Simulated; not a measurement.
GaIr: frozen-core PAW against all-electron methods

```
CELL_PARAMETERS angstrom
3.02850 0.00000 0.00000
0.00000 3.02850 0.00000
0.00000 0.00000 3.02850
ATOMIC_POSITIONS crystal
Ga 0.00000 0.00000 0.00000
Ir 0.50000 0.50000 0.50000
```

Atom numbers follow the list: Ga1, Ir2.

The cell is the one relaxed in the Materials Project (mp-11388), not relaxed further here; entries there can be hypothetical.

No spin–orbit coupling, which matters for the heavy atoms here.

Levels of theory: DFT, PBE, PAW with the program's default frozen-core files, scalar-relativistic; DFT, PBE, all-electron LAPW, scalar-relativistic.

For PAW: a Γ-centred 12×12×12 k mesh, Fermi–Dirac smearing of 0.08 eV, cutoff 420 eV, no spin polarisation. LAPW targets a basis error of 1 meV/atom. The runs share mesh, smearing and spin set-up. Plane-wave (PAW) pressures include the program's estimate of the Pulay term.

Stress and pressure are positive in compression.

Levels count from the Fermi level.

PAW results:

```json
{"quantity": "pressure (GPa)", "PAW": "6.53"}
{"quantity": "highest filled level at X (eV)", "PAW": "-1.405"}
{"quantity": "lowest empty level at X (eV)", "PAW": "0.244"}
{"quantity": "highest filled level at M (eV)", "PAW": "-0.188"}
{"quantity": "lowest empty level at M (eV)", "PAW": "2.809"}
```

Task: What does all-electron LAPW give for the same quantities?

Result: 
```csv
quantity,LAPW
pressure (GPa),6.56
highest filled level at X (eV),-1.405
lowest empty level at X (eV),0.244
highest filled level at M (eV),-0.189
lowest empty level at M (eV),2.809
```

Cost: of two timed runs behind this (inputs of 2 atoms), the shorter took 3.4 s of wall time and the longer 21 s, on one thread (processor not recorded). Launch command: `dft run input.yaml --threads 1 --pin off --max-ram 2048MiB --backend cpu --events-out ev --progress --plain --runs-dir out`. The program was a development build.
